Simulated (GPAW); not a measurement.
Input of a GPAW 26.7.0 run:

run.py

```python
from ase.filters import FrechetCellFilter
from ase.io import read, write
from ase.optimize import BFGS
from gpaw import GPAW, PW, setup_paths

setup_paths.insert(0, '.')

atoms = read('Sn.xyz')

calc = GPAW(mode=PW(600),
            xc='PBEsol',
            kpts={'size': (10, 10, 10), 'gamma': True},
            occupations={'name': 'fermi-dirac', 'width': 0.05},
            nbands=14,
            convergence={'density': 1e-05, 'forces': 0.0001},
            maxiter=150,
            txt='gpaw.txt')
atoms.calc = calc
opt = BFGS(FrechetCellFilter(atoms), trajectory='relax.traj', logfile='-')
done = opt.run(fmax=0.02, steps=60)
calc.write('gs.gpw')
write('result.traj', atoms)
print('Converged:', done)
print('Cell:', atoms.cell.cellpar().round(4))
print('Volume:', round(atoms.get_volume(), 4))
print(atoms.get_scaled_positions().round(5))
```

The input Sn.xyz:

```xyz
1
Lattice="-1.8946518192 1.8946518192 1.8946518192 1.8946518192 -1.8946518192 1.8946518192 1.8946518192 1.8946518192 -1.8946518192" Properties=species:S:1:pos:R:3 pbc="T T T"
Sn     0.0000000000      0.0000000000      0.0000000000
```

Potentials or basis: PAW data sets generated in the run's folder for this functional, pw.

Launch:

```sh
$ gpaw-setup -f PBEsol Sn
$ OMP_NUM_THREADS=1 python run.py
```

Task: Estimate the band gap on the k mesh.

Result: None (metal or under the smearing width).

Task: What does it give for the relaxed cell?

Result: a = 3.226 Å, b = 3.226 Å, c = 3.226 Å, α = 109.47°, β = 109.47°, γ = 109.47°.

Task: Estimate the space group after relaxing (to 0.05 Å).

Result: Im-3m (No. 229).

Task: What does it give for the relaxed volume?

Result: 25.85 Å³/atom.

Final structure:
```xyz
1
Lattice="-1.8627 1.8627 1.8627 1.8627 -1.8627 1.8627 1.8627 1.8627 -1.8627" Properties=species:S:1:pos:R:3 pbc="T T T"
Sn    0.0000    0.0000    0.0000
```

Caveat: the real-space grid changes only in steps as the cell moves.

Timing: the PBEsol cell relaxation behind this took 29 s (wall time) on one thread of Arm Neoverse V2. The host was shared with other jobs, which can slow a run.
